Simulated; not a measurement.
# Solid OF2: from lattice energy to sublimation

All numbers below come from an electronic-structure code, DFT PBE+D3(BJ), scalar-relativistic, plane waves, PAW.

Plane waves to 420 eV, a k mesh through Γ of 2×6×4 on the computed 12-atom cell and Gaussian smearing (0.02 eV); no spin polarisation.

```cif
data_structure
_symmetry_space_group_name_H-M 'P 1'
_symmetry_Int_Tables_number 1
_cell_length_a 10.1470
_cell_length_b 3.4538
_cell_length_c 5.8619
_cell_angle_alpha 90.000
_cell_angle_beta 90.000
_cell_angle_gamma 90.000
_cell_volume 205.44
loop_
_atom_site_label
_atom_site_type_symbol
_atom_site_fract_x
_atom_site_fract_y
_atom_site_fract_z
_atom_site_occupancy
O1 O 0.37884 0.25000 0.89773 1
O2 O 0.87884 0.25000 0.60227 1
O3 O 0.62116 0.75000 0.10227 1
O4 O 0.12116 0.75000 0.39773 1
F1 F 0.95206 0.25000 0.80899 1
F2 F 0.45206 0.25000 0.69101 1
F3 F 0.04794 0.75000 0.19101 1
F4 F 0.54794 0.75000 0.30899 1
F5 F 0.24515 0.25000 0.82671 1
F6 F 0.74515 0.25000 0.67329 1
F7 F 0.75485 0.75000 0.17329 1
F8 F 0.25485 0.75000 0.32671 1
```

The relaxed cell holds 4 OF2 at 51.4 Å³ each. Per molecule the crystal lies 0.1030 eV below the molecule frozen in its crystal shape, and that shape lies 0.0000 eV above the relaxed free molecule.

Problem. Put the lattice energy together, estimate the enthalpy of sublimation and the cohesive energy density, and say what binds the crystal.

Solution. E_latt = −0.1030 + 0.0000 = -0.1030 eV = -9.9 kJ/mol: the molecule pays 0.0 % of its binding as strain. For rigid molecules with classical lattice modes the gas has 3 RT of translation and rotation plus RT of pV, the crystal 6 RT in its lattice modes, so ΔH_sub ≈ −E_latt − 2RT = 9.9 − 5.0 = 4.9 kJ/mol at 298 K (a solid that melts lower is measured colder, with a smaller RT term). The cohesive energy density is −E_latt per molar volume, 9.9 kJ/mol / 30.9 cm³/mol = 321 MPa, and its root, 18 MPa^½, is the solid's counterpart of a solubility parameter (the liquid's is smaller). The D3 term adds -0.074 eV between molecules, 71 % of the binding at this geometry. The share depends on the functional that the correction is paired with. The Kohn–Sham gap is 3.22 eV in the free molecule, 3.22 eV in the molecule frozen in its crystal shape and 2.72 eV on the crystal's mesh. From the frozen molecule to the crystal it shows a narrowing, by band width and the neighbours' field; the polarisation that lowers true ionisation gaps in solids isn't in these levels.

Quantum lattice modes, thermal expansion and changes of the internal vibrations are left out, each worth up to a few kJ/mol.

Cost: 3 runs of about 0.77 core-minutes in all, on Arm Neoverse V1 (shared hosts).